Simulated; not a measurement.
Runs of the program on CuO. The typed cell holds 4 atoms: a = 2.993 Å, b = 2.993 Å, c = 5.184 Å, α = 73.22°, β = 73.22°, γ = 60.00°. The cell comes from a database or a generator and needn't be the stable form of this composition.

```tsv
task	level	U	cell	k mesh	cutoff (eV)	atoms under strain	hubbard projectors	double counting	points for each segment of the path	gap on the mesh (eV)	pressure (GPa)	largest force (eV/Å)
elastic constants	LDA	-	as given	9 × 9 × 5	420	relaxed	-	-	-	none	-15.0	-
single point	PBE	-	as given	10 × 10 × 6	250	-	-	-	-	none	(a)	1.08
relaxation of cell and atoms	PBEsol+U	Cu d U = 5.3 eV	relaxed	10 × 10 × 6	420	-	ortho-atomic (the default)	fll (the default)	-	none	0.0	-
band structure	r2SCAN	-	as given	10 × 10 × 6	500	-	-	-	14	none	-2.0	1.21
single point	PBE	-	as given	8 × 8 × 4	420	-	-	-	-	none	5.6	(b)
```

Alike in all rows: potentials or basis built-in PAW; no spin polarisation; smearing fermi-dirac 0.05 eV.

Question: Estimate the missing entries.

Answer: (a) 3.4; (b) 1.24.

Caveats: the run has no spin polarisation; semilocal functionals often make such compounds metallic where correlation or magnetic order opens a gap, which also shifts bond lengths (some runs); the PAW data sets come from PBE, with cores solved anew for the run's functional, which leaves a small shift of forces and pressure (some runs); forces of over 1 eV/Å show positions far from the minimum, so gaps and moduli don't describe the material at rest (some runs); the cell is more than 3 GPa from zero pressure, which shifts response properties (some runs); elastic constants of metals need much finer meshes, so these are rough (some runs); the pressure holds a Pulay correction of +199.5 GPa for the finite cutoff (some runs).

A gap of «none» marks a metal or a gap under the smearing width.

Wall-clock times with 4 atoms in the input: PBE single point (2 runs), 6.2 to 12 s each; r2SCAN band structure, 54 s; PBEsol+U cell relaxation, 2.8 min; LDA elastic-constant run, 6.2 min. They ran on 2 threads of Arm Neoverse V1. Launch command: `dft run input.yaml --threads 2 --pin off --max-ram 5632MiB --backend cpu --events-out ev --progress --plain --runs-dir out`. This isn't a like-for-like benchmark. The hosts were shared, and the program was a development build.
